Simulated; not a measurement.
The system is EuZn2P2.

```
CELL_PARAMETERS angstrom
4.06419 0.00000 0.00000
-2.03209 3.51969 0.00000
0.00000 0.00000 6.91073
ATOMIC_POSITIONS crystal
Eu 0.00000 0.00000 0.00000
Zn 0.33333 0.66667 0.63406
Zn 0.66667 0.33333 0.36594
P 0.33333 0.66667 0.27023
P 0.66667 0.33333 0.72977
```

The cell is a database's computed one.

```yaml
Program: an electronic-structure code
Task: relaxation of cell and atoms
Functional: revPBE
Dispersion: D4
Potentials_or_basis: built-in PAW
Cutoff: "420 eV (not typed: the program's choice for these potentials)"
k_mesh: 8 × 8 × 4
Occupations: fermi-dirac, width 0.05 eV
Spin: collinear spin, ferromagnetic start
Starting_moments: "[7.0, 0.0, 0.0, 0.0, 0.0] μB"
```

At the start: volume 19.77 Å³/atom.

**Question.** How do energy, volume and symmetry change on relaxing?

**Answer.** It ends after 4 steps and the volume is 18.98 Å³/atom (-4.0 %); space group P-3m1 (No. 164, to 0.05 Å); moment 7.00 μB per cell.

The path:
```csv
step,energy change (eV),largest force (eV/Å),volume (Å³)
1,0.0000,0.1532,98.86
2,-0.0352,0.2131,94.17
3,-0.0417,0.0067,94.88
4,-0.0395,0.0068,94.88
```

Final structure:
```
Eu Zn P
1.0
     4.02451    0.00000    0.00000
    -2.01225    3.48532    0.00000
     0.00000    0.00000    6.76401
Eu Zn P
1 2 2
Direct
  0.00000 0.00000 0.00000
  0.33333 0.66667 0.63400
  0.66667 0.33333 0.36600
  0.33333 0.66667 0.26542
  0.66667 0.33333 0.73458
```

Caveat: the plane-wave basis is chosen anew once the cell has moved, so the energies of steps on either side of that aren't comparable; a cell with one magnetic atom can't hold antiferromagnetic order, which such compounds often take; without U or exact exchange the f levels are misplaced, which can close gaps and shift moments and volumes; the PAW data sets come from PBE, with cores solved anew for the run's functional, which leaves a small shift of forces and pressure.

Timing: the revPBE+D4 cell relaxation behind this (5 atoms in its input) took 79 s (wall time) on 2 threads of Intel Xeon at 2.5 GHz (Skylake/Cascade Lake), with a peak memory of 0.57 GiB. Command: `dft run input.yaml --threads 2 --pin off --max-ram 5632MiB --backend cpu --events-out ev --progress --plain --runs-dir out`. The host was shared, so the time is rough. The program was a development build.
